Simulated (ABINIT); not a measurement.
# TiS2 in ABINIT: relaxation of the atoms with PBE

Aim: the relaxation of the atoms of TiS2 with PBE.

All numbers are computed with ABINIT 10.8.3 (patched build); they aren't measurements. Logs are shortened: lines on timing, memory, paths and dates and some standing lists are left out, and cuts for length are marked. The log counts tension as positive stress, the text compression.

## (1) The structure

The cell holds a slab with vacuum, 6 atoms: a = 3.412 Å, b = 3.412 Å, c = 23.543 Å, α = 90.00°, β = 90.00°, γ = 120.00°.

## (2) Relaxation of the atoms, PBE

Input file run.abi:

```
pp_dirpath "./"
pseudos "S.GGA_PBE-JTH.xml, Ti.GGA_PBE-JTH.xml"

acell 3*1.0 Angstrom
rprim
     3.4120005726     0.0000000000     0.0000000000
    -1.7060002863     2.9548791736     0.0000000000
     0.0000000000     0.0000000000    23.5425000000
ntypat 2
znucl 16 22
natom 6
typat 1 2 1 1 2 1
xred
     0.6666666667     0.3333333334     0.3185727939
     0.0000000000     0.0000000000     0.3790485293
     0.3333333333     0.6666666666     0.4395242646
     0.6666666667     0.3333333334     0.5604757354
     0.0000000000     0.0000000000     0.6209514707
     0.3333333333     0.6666666666     0.6814272061
chkprim 0
chksymtnons 0
tolsym 1.0e-6

ecut 20.0
pawecutdg 40.0
pawxcdev 0

kptopt 1
ngkpt 9 9 1
nshiftk 1
shiftk 0.0 0.0 0.0

ixc 11

nband 29
occopt 3
tsmear 0.00183747

nstep 120
tolvrs 1.0e-9

iomode 3
prtwf 0
prtden 0
prteig 0
prtebands 0

ionmov 22
ntime 60
tolmxf 5.0e-5
```

Potentials or basis: JTH PAW PBE v2.0.

The run is started by

```sh
mpirun --bind-to none -np 4 abinit run.abi > log 2>&1
```

run.abo:

```text
.Version 10.8.3 of ABINIT
 Symmetries : space group P-3 m 1 (#164); Bravais hP (primitive hexag.)
================================================================================
 Values of the parameters that define the memory need of the present run
     intxc =       0    ionmov =      22      iscf =      17    lmnmax =      18
     lnmax =       6     mgfft =     180  mpssoang =       3    mqgrid =   12667
     natom =       6  nloc_mem =       2    nspden =       1   nspinor =       1
    nsppol =       1      nsym =      12    n1xccc =       1    ntypat =       2
    occopt =       3   xclevel =       2
       mpw =        6899          nfft =      131220          nkpt =          12
Pmy_natom=         2
 PAW method is used; the additional fine FFT grid is defined by:
   mgfftf=       256    nfftf =    409600
================================================================================
================================================================================

--------------------------------------------------------------------------------
------------- Echo of variables that govern the present computation ------------
--------------------------------------------------------------------------------
 -outvars: echo values of preprocessed input variables --------
            acell      1.8897261259E+00  1.8897261259E+00  1.8897261259E+00 Bohr
              amu      3.20660000E+01  4.78800000E+01
          chkprim           0
      chksymtnons           0
             ecut      2.00000000E+01 Hartree
           ionmov          22
              ixc          11
         kptrlatt        9    0    0      0    9    0      0    0    1
          kptrlen      5.80297196E+01
            natom           6
            nband          29
            ngfft          27      27     180
          ngfftdg          40      40     256
             nkpt          12
            nstep         120
             nsym          12
            ntime          60
           ntypat           2
           occopt           3
        pawecutdg      4.00000000E+01 Hartree
         pawxcdev           0
           prtden           0
        prtebands           0
           prteig           0
            prtwf           0
            rprim      3.4120005726E+00  0.0000000000E+00  0.0000000000E+00
                      -1.7060002863E+00  2.9548791736E+00  0.0000000000E+00
                       0.0000000000E+00  0.0000000000E+00  2.3542500000E+01
          spgroup         164
           tolsym      1.00000000E-06
           tolvrs      1.00000000E-09
           tsmear      1.83747000E-03 Hartree
            typat      1  2  1  1  2  1
           useylm           1
           xangst      1.7060002863E+00  9.8495972453E-01  7.5000000004E+00
                       0.0000000000E+00  0.0000000000E+00  8.9237500010E+00
                      -9.5870846848E-17  1.9699194491E+00  1.0347499999E+01
                       1.7060002863E+00  9.8495972453E-01  1.3195000001E+01
                       0.0000000000E+00  0.0000000000E+00  1.4618749999E+01
                      -9.5870846848E-17  1.9699194491E+00  1.6042500000E+01
            xcart      3.2238733118E+00  1.8613041244E+00  1.4172945945E+01
                       0.0000000000E+00  0.0000000000E+00  1.6863443518E+01
                      -1.8116964400E-16  3.7226082488E+00  1.9553941087E+01
                       3.2238733118E+00  1.8613041244E+00  2.4934936233E+01
                       0.0000000000E+00  0.0000000000E+00  2.7625433801E+01
                      -1.8116964400E-16  3.7226082488E+00  3.0315931374E+01
             xred      6.6666666667E-01  3.3333333333E-01  3.1857279390E-01
                       0.0000000000E+00  0.0000000000E+00  3.7904852930E-01
                       3.3333333333E-01  6.6666666667E-01  4.3952426460E-01
                       6.6666666667E-01  3.3333333333E-01  5.6047573540E-01
                       0.0000000000E+00  0.0000000000E+00  6.2095147070E-01
                       3.3333333333E-01  6.6666666667E-01  6.8142720610E-01
            znucl       16.00000   22.00000

================================================================================

 chkinp: Checking input parameters for consistency.

================================================================================
== DATASET  1 ==================================================================

--- !DatasetInfo
iteration_state: {dtset: 1, }
dimensions: {natom: 6, nkpt: 12, mband: 29, nsppol: 1, nspinor: 1, nspden: 1, mpw: 6899, }
cutoff_energies: {ecut:  20.0, pawecutdg:  40.0, }
[... 2390 lines left out ...]
    3       0.000000000000     -0.000000000000      0.000976596648
    4      -0.000000000000      0.000000000000     -0.000976596648
    5       0.000000000000      0.000000000000      0.000766275414
    6      -0.000000000000      0.000000000000     -0.000558105599

 cartesian coordinates (angstrom) at end:
    1      1.70600028630000     0.98495972453333     7.03712074303598
    2      0.00000000000000     0.00000000000000     8.46007333569857
    3     -0.00000000000000     1.96991944906667     9.88219765600510
    4      1.70600028630000     0.98495972453333    13.66030234399490
    5     -0.00000000000000     0.00000000000000    15.08242666430142
    6     -0.00000000000000     1.96991944906667    16.50537925696402

 cartesian forces (hartree/bohr) at end:
    1     -0.00000000000000    -0.00000000000000    -0.00001254483441
    2      0.00000000000000     0.00000000000000     0.00001722397732
    3     -0.00000000000000     0.00000000000000    -0.00002195147882
    4      0.00000000000000    -0.00000000000000     0.00002195147882
    5     -0.00000000000000    -0.00000000000000    -0.00001722397732
    6      0.00000000000000    -0.00000000000000     0.00001254483441
 frms,max,avg= 1.0197525E-05 2.1951479E-05   0.000E+00  0.000E+00  0.000E+00 h/b

 cartesian forces (eV/Angstrom) at end:
    1     -0.00000000000000    -0.00000000000000    -0.00064508132191
    2      0.00000000000000     0.00000000000000     0.00088569252476
    3     -0.00000000000000     0.00000000000000    -0.00112879042611
    4      0.00000000000000    -0.00000000000000     0.00112879042611
    5     -0.00000000000000    -0.00000000000000    -0.00088569252476
    6      0.00000000000000    -0.00000000000000     0.00064508132191
 frms,max,avg= 5.2437783E-04 1.1287904E-03   0.000E+00  0.000E+00  0.000E+00 e/A
 length scales=  1.889726125908  1.889726125908  1.889726125908 bohr
              =  1.000000000000  1.000000000000  1.000000000000 angstroms
 Fermi (or HOMO) energy (hartree) =  -0.00846   Average Vxc (hartree)=  -0.20294
 Eigenvalues (hartree) for nkpt=  12  k points:
 kpt#   1, nband= 29, wtk=  0.01235, kpt=  0.0000  0.0000  0.0000 (reduced coord)
  -2.12866   -2.12866   -1.25497   -1.25497   -1.25319   -1.25319   -1.25319   -1.25319
  -0.50659   -0.50550   -0.46218   -0.46034   -0.18117   -0.17255   -0.10973   -0.10973
  -0.10964   -0.10964   -0.06899   -0.05129   -0.00826   -0.00826   -0.00785   -0.00785
   0.00801    0.00801    0.00805    0.00805    0.02856
      occupation numbers for kpt#   1
   2.00000    2.00000    2.00000    2.00000    2.00000    2.00000    2.00000    2.00000
   2.00000    2.00000    2.00000    2.00000    2.00000    2.00000    2.00000    2.00000
   2.00000    2.00000    2.00000    2.00000    0.94537    0.94537    0.83532    0.83532
   0.00026    0.00026    0.00025    0.00025    0.00000
 prteigrs : prtvol=0 or 1, do not print more k-points.

--- !EnergyTerms
iteration_state     : {dtset: 1, itime: 17, icycle: 1, }
comment             : Components of total free energy in Hartree
kinetic             :  3.31083461004017E+01
hartree             :  4.04431776665836E+02
xc                  : -2.12677418597484E+01
Ewald energy        :  2.69434511412532E+02
psp_core            :  1.91580139585851E+00
local_psp           : -8.54377910766257E+02
PAW spherical_terms :  7.87418150134960E+00
internal            : -1.58881035550028E+02
'-kT*entropy'       : -4.03082555017077E-04
total_energy        : -1.58881438632583E+02
total_energy_eV     : -4.32338419394835E+03
...

--- !EnergyTermsDC
iteration_state     : {dtset: 1, itime: 17, icycle: 1, }
comment             : '"Double-counting" decomposition of free energy'
band_energy         : -2.99523905801266E+01
Ewald energy        :  2.69434511412532E+02
psp_core            :  1.91580139585851E+00
xc_dc               : -4.03291430484831E+02
PAW spherical_terms :  3.01245237704880E+00
internal            : -1.58881055879519E+02
'-kT*entropy'       : -4.03082555017077E-04
total_energy_dc     : -1.58881458962074E+02
total_energy_dc_eV  : -4.32338474714197E+03
...

--- !EnergyTermsWithPAWCore
iteration_state     : {dtset: 1, itime: 17, icycle: 1, }
comment             : 'Components of total free energy, including PAW core contributions'
Total energy        : -3.30469213316207E+03
Total energy DC     : -3.30469215349156E+03
Total energy (eV)   : -8.99252540595281E+04
Total energy DC (eV): -8.99252546127217E+04
...

 rms coord change=  1.1378E-02   atom, delta coord (reduced):
     1        0.000000000000      0.000000000000     -0.019661431766
     2        0.000000000000      0.000000000000     -0.019695302765
     3        0.000000000000      0.000000000000     -0.019764355669
     4        0.000000000000      0.000000000000      0.019764355669
     5       -0.000000000000      0.000000000000      0.019695302765
     6        0.000000000000      0.000000000000      0.019661431766

 Cartesian components of stress tensor (hartree/bohr^3)
  sigma(1 1)= -2.29248514E-07  sigma(3 2)=  0.00000000E+00
  sigma(2 2)= -2.29248516E-07  sigma(3 1)=  0.00000000E+00
  sigma(3 3)=  1.49708913E-06  sigma(2 1)=  0.00000000E+00

-Cartesian components of stress tensor (GPa)         [Pressure= -1.0185E-02 GPa]
- sigma(1 1)= -6.74472416E-03  sigma(3 2)=  0.00000000E+00
- sigma(2 2)= -6.74472419E-03  sigma(3 1)=  0.00000000E+00
- sigma(3 3)=  4.40458828E-02  sigma(2 1)=  0.00000000E+00

== END DATASET(S) ==============================================================
================================================================================

 -outvars: echo values of variables after computation  --------
            acell      1.8897261259E+00  1.8897261259E+00  1.8897261259E+00 Bohr
           etotal     -1.5888145896E+02
            fcart     -6.9601712048E-30 -3.8175338828E-29 -1.2544834409E-05
                       8.1782011657E-29  4.9527479058E-28  1.7223977324E-05
                      -1.7400428012E-30  3.7170724648E-29 -2.1951478825E-05
                       8.7002140060E-30 -7.7355291835E-29  2.1951478825E-05
                      -8.5262097259E-29 -3.7271186066E-28 -1.7223977324E-05
                       3.4800856024E-30 -4.4203023906E-29  1.2544834409E-05
            rprim      3.4120005726E+00  0.0000000000E+00  0.0000000000E+00
                      -1.7060002863E+00  2.9548791736E+00  0.0000000000E+00
                       0.0000000000E+00  0.0000000000E+00  2.3542500000E+01
           strten     -2.2924851444E-07 -2.2924851553E-07  1.4970891269E-06
                       0.0000000000E+00  0.0000000000E+00  0.0000000000E+00
           xangst      1.7060002863E+00  9.8495972453E-01  7.0371207430E+00
                       1.2986405230E-26  4.2173066405E-27  8.4600733357E+00
                      -9.5870846848E-17  1.9699194491E+00  9.8821976560E+00
                       1.7060002863E+00  9.8495972453E-01  1.3660302344E+01
                      -6.1898978459E-27  5.1361044171E-27  1.5082426664E+01
                      -9.5870846848E-17  1.9699194491E+00  1.6505379257E+01
             xred      6.6666666667E-01  3.3333333333E-01  2.9891136213E-01
                       4.5197144684E-27  1.4272348860E-27  3.5935322653E-01
                       3.3333333333E-01  6.6666666667E-01  4.1975990893E-01
                       6.6666666667E-01  3.3333333333E-01  5.8024009107E-01
                      -9.4506624762E-28  1.7381774737E-27  6.4064677347E-01
                       3.3333333333E-01  6.6666666667E-01  7.0108863787E-01
 Calculation completed.
```

It took 20 min on 4 MPI ranks of Arm Neoverse V2, shared host; peak memory 0.84 GiB.

What came out:

```
Free energy                                           : -4323.3847 eV
Energy gained by relaxing                             : 6.2 meV/atom
Ionic steps                                           : 17
Band gap on the k mesh                                : none (metal or under the smearing width)
Valence electrons inside the program's atomic spheres : S 3.59; Ti 10.13
```

The path:
```
step  energy change (eV)  largest force (eV/Å)  pressure (GPa)
   1              0.0000                0.1464            0.12
   2             -0.0004                0.1295            0.14
   3             -0.0030                0.0599            0.33
   4             -0.0046                0.0737            0.37
   5             -0.0115                0.1233            0.40
   6             -0.0219                0.3104            0.80
   7             -0.0330                0.1981            0.12
   8             -0.0356                0.0488           -0.01
   9             -0.0368                0.0288            0.03
  10             -0.0361                0.0179            0.01
  11             -0.0368                0.0215            0.04
  12             -0.0367                0.0602           -0.08
  13             -0.0369                0.0189            0.01
  14             -0.0369                0.0150           -0.01
  15             -0.0370                0.0131            0.00
  16             -0.0371                0.0044            0.04
  17             -0.0371                0.0011           -0.01
```

Final structure:
```xyz
6
Lattice="3.4120 0.0000 0.0000 -1.7060 2.9549 0.0000 0.0000 0.0000 23.5425" Properties=species:S:1:pos:R:3 pbc="T T T"
S     1.7060    0.9850    7.0371
Ti    0.0000    0.0000    8.4601
S     0.0000    1.9699    9.8822
S     1.7060    0.9850   13.6603
Ti    0.0000    0.0000   15.0824
S     0.0000    1.9699   16.5054
```

Levels at points of the mesh, in eV from the Fermi level:
```
           k point  band 22  band 23  band 24  band 25  band 26  band 27
(0.00, 0.00, 0.00)     0.01     0.02     0.02     0.45     0.45     0.45
```
